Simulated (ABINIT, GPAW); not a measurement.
This is a calculation of MnSe for GPAW 26.7.0 (ASE script). 

The input run.py:

```python
from ase import Atoms
from ase.dft.bandgap import bandgap
from ase.io import write
from ase.units import GPa
from gpaw import GPAW, PW, setup_paths

setup_paths.insert(0, '.')

atoms = Atoms(['Se', 'Mn'],
              cell=[[0.0, 2.91, 2.91],
                    [2.91, 0.0, 2.91],
                    [2.91, 2.91, 0.0]],
              scaled_positions=[[0.75, 0.75, 0.75],
                                [0.0, 0.0, 0.0]],
              pbc=True)
atoms.set_initial_magnetic_moments([0.0, 4.0])

calc = GPAW(mode=PW(600),
            xc='PBEsol',
            kpts={'size': (8, 8, 8), 'gamma': True},
            occupations={'name': 'fermi-dirac', 'width': 0.05},
            nbands=21,
            convergence={'density': 1e-05, 'energy': 1e-05},
            maxiter=150,
            txt='gpaw.txt')
atoms.calc = calc
energy = atoms.get_potential_energy()
forces = atoms.get_forces()
stress = atoms.get_stress()
calc.write('gs.gpw')
write('result.traj', atoms)
print(f'Energy: {energy:.6f} eV')
print('Forces (eV/A):')
print(forces.round(4))
print('Stress (GPa):', (stress / GPa).round(3))
print('Moments:', calc.get_magnetic_moments().round(3))
print('Fermi level:', round(calc.get_fermi_level(), 4), 'eV')
print(f'Gap: {bandgap(calc)[0]:.4f} eV, direct: {bandgap(calc, direct=True)[0]:.4f} eV')
```

Potentials or basis: PAW data sets generated in the run's folder for this functional, pw.

Run with:

```sh
$ gpaw-setup -f PBEsol Mn Se
$ OMP_NUM_THREADS=1 python run.py
```

Question: Translate it to ABINIT 10.8.3 (patched build). Potentials or basis there: PseudoDojo NC SR PBEsol v0.4.1 standard, cutoff 1306 eV.

Answer: As run (cutoffs and basis follow the program's own potentials, and thresholds, step limits or extra output files can differ):

The input run.abi:

```
pp_dirpath "./"
pseudos "Se.upf, Mn.upf"

acell 3*1.0 Angstrom
rprim
     0.0000000000     2.9100000000     2.9100000000
     2.9100000000     0.0000000000     2.9100000000
     2.9100000000     2.9100000000     0.0000000000
ntypat 2
znucl 34 25
natom 2
typat 1 2
xcart
     4.3650000000     4.3650000000     4.3650000000
     0.0000000000     0.0000000000     0.0000000000 Angstrom

ecut 48.0

kptopt 1
ngkpt 8 8 8
nshiftk 1
shiftk 0.0 0.0 0.0

ixc -116133

nband 21
occopt 3
tsmear 0.05 eV

nsppol 2
spinat
     0.0000000000     0.0000000000     0.0000000000
     0.0000000000     0.0000000000     4.0000000000

nstep 100
tolvrs 1.0e-10

iomode 3
prtwf 0
prtden 0
prteig 0
prtebands 0
enunit 1
```

Potentials or basis: PseudoDojo NC SR PBEsol v0.4.1 standard.

The run is started by

```bash
$ mpirun --bind-to none -np 4 abinit run.abi > log 2>&1
```

Both were run:

|  | GPAW | ABINIT |
| --- | --- | --- |
| Pressure | -0.1 GPa | 0.0 GPa |
| Net moment | 4.86 μB per cell | 4.89 μB per cell |

The potentials hold 21 and 31 valence electrons a cell.

The magnetic state is the one that the start led to; the real crystal's order can differ.

Pressure is positive in compression.

Wall time with 2 atoms in the input: PBEsol single point in GPAW, 88 s on one thread of Intel Xeon at 2.5 GHz (Skylake/Cascade Lake). The times give a sense of scale. The hosts were shared, so the times are rough.
